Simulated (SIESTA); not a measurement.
Runs of SIESTA 5.4.2 on CuCl. The structure is hexagonal, space group P6_3mc (No. 186). The conventional cell has a = 3.910 Å, b = 3.910 Å, c = 6.420 Å, α = 90.00°, β = 90.00°, γ = 120.00°. Around Cu (site symmetry 3m) lie 4 Cl at 2.38 to 2.47 Å. Cl (site symmetry 3m) has 4 Cu at 2.38 to 2.47 Å as nearest neighbours. 

```tsv
task	level	potentials or basis	gap on the mesh (eV)	pressure (GPa)	largest force (eV/Å)
band structure	AM05	PseudoDojo 0.4 standard (PBEsol files), DZP (energy shift 0.003 Ry; two zetas on semicore shells)	0.88	(a)	0.06
band structure	BLYP	PseudoDojo 0.4 standard (PBE files), DZP (energy shift 0.003 Ry; two zetas on semicore shells)	0.96	1.5	0.11
single point	PBEsol	PseudoDojo 0.4 standard (PBEsol files), DZP (energy shift 0.003 Ry; two zetas on semicore shells)	0.75	-5.2	0.07
band structure	PBEsol	PseudoDojo 0.4 standard (PBEsol files), DZP (energy shift 0.003 Ry; two zetas on semicore shells)	0.75	-5.2	0.07
band structure	LDA	PseudoDojo 0.4 standard (LDA files), DZP (energy shift 0.003 Ry; two zetas on semicore shells)	0.71	(b)	0.06
band structure	vdW-DF-cx	PseudoDojo 0.4 standard (PBE files), DZP (energy shift 0.003 Ry; two zetas on semicore shells)	0.80	-4.0	0.09
```

Alike in all rows: no spin polarisation; cell as given; k mesh 8 × 8 × 4; smearing fermi-dirac 0.05 eV; grid cutoff 800 Ry; energy shift 0.003 Ry.

Task: Fill in the values left out.

Result: (a) -4.2; (b) -7.7.

Caveats: short orbitals over semicore shells can move pressures by several GPa; the basis of atomic orbitals isn't converged, which shifts pressures, moduli and gaps; the potentials were made for another functional, which shifts forces and pressure (some runs).

Wall time of the runs with 4 atoms in the input: LDA band structure, 32 s; PBEsol band structure, 35 s; PBEsol single point, 44 s; BLYP band structure, 62 s; AM05 band structure, 65 s; vdW-DF-cx band structure, 2.5 min. They ran on one thread of various Intel Xeon processors. Launch command of the longest: `siesta CuCl.fdf > CuCl.out 2>&1`. Each time covers all that its run computed. The hosts were shared, so the times are rough.
